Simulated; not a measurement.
**SnSe: the effect of functional**

Slab: SnSe, a slab with vacuum.

```xyz
4
Lattice="4.3694 0.0000 0.0000 0.0000 4.3694 0.0000 0.0000 0.0000 11.2063" Properties=species:S:1:pos:R:3 pbc="T T T"
Sn    0.0000    2.1847    7.0350
Sn    2.1847    0.0000    4.1713
Se    0.0000    2.1847    4.3028
Se    2.1847    0.0000    6.9035
```

The cell isn't the ideal one: volume scaled by 1.06.

Alike in all runs:

| Item | Value |
| --- | --- |
| Program | unnamed code |
| Task | single point |
| Potentials or basis | all-electron LAPW, scalar-relativistic |
| Cutoff | 227 eV (chosen from the basis error) |
| Basis error allowed | 0.002 eV/atom |
| k mesh | 6 × 6 × 3 |
| Occupations | fermi-dirac, width 0.05 eV |
| Spin | no spin polarisation |

```tsv
functional	gap on the mesh (eV)	largest force (eV/Å)
LDA	1.51	0.59
PBEsol	1.52	0.47
r2SCAN	?	?
```

Task: What does the run with functional r2SCAN give?

Result: gap on the mesh 1.83 eV; largest force 0.38 eV/Å.

Caveats: spin-orbit coupling is left out, which moves the levels of the heavy elements.

A k mesh can miss the band edges.

Wall times with 4 atoms in the input: LDA single point, 20 s on 2 threads of Arm Neoverse V2; r2SCAN single point, 24 s on 2 threads of Arm Neoverse V2; PBEsol single point, 28 s on 2 threads of Arm Neoverse V1. The times give a sense of scale, and aren't a controlled comparison. The hosts were shared with other jobs. The program was a development build.
